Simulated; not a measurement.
HgTe:

```
Hg Te
1.0
     0.00000    3.18000    3.18000
     3.18000    0.00000    3.18000
     3.18000    3.18000    0.00000
Hg Te
1 1
Direct
  0.00000 0.00000 0.00000
  0.50000 0.50000 0.50000
```

Measurements of this composition are mostly on another form, of space group No. 216.

```yaml
Program: an electronic-structure code
Task: single point
Functional: PBE
Potentials_or_basis: all-electron LAPW, scalar-relativistic
Cutoff: 187 eV (chosen from the basis error)
Basis_error_allowed: 0.001 eV/atom
k_mesh: 7 × 7 × 7
Occupations: fermi-dirac, width 0.05 eV
Spin: no spin polarisation
```

On this cell: pressure -3.7 GPa; largest force zero by symmetry; band gap on the k mesh none (metal or under the smearing width).

The same run follows on a disturbed copy (atoms moved at random, drawn with an rms of 0.05 Å):

```
Hg Te
1.0
     0.00000    3.18000    3.18000
     3.18000    0.00000    3.18000
     3.18000    3.18000    0.00000
Hg Te
1 1
Direct
  0.98352 0.01582 0.01322
  0.50324 0.50903 0.48898
```

Task: What does the disturbed cell give?

Result: The energy (extrapolated to zero smearing) moves by +1.9 meV/atom; pressure -3.6 GPa; largest force 0.072 eV/Å; band gap on the k mesh none (metal or under the smearing width).

Forces on the atoms (eV/Å):
```
Hg  -0.067 -0.008  0.025
Te   0.067  0.008 -0.025
```

Stress tensor (GPa, compression positive):
```
-3.43  0.00  0.01
 0.00 -3.70  0.00
 0.01  0.00 -3.66
```

Cost: of two timed runs behind this (PBE single point; inputs of 2 atoms), the shorter took 10 s of wall time and the longer 2 min, on one thread of Arm Neoverse V1. Launch command: `dft run input.yaml --threads 1 --pin off --max-ram 3072MiB --backend cpu --events-out ev --progress --plain --runs-dir out`. The hosts were shared, so the times are rough. The program was a development build.
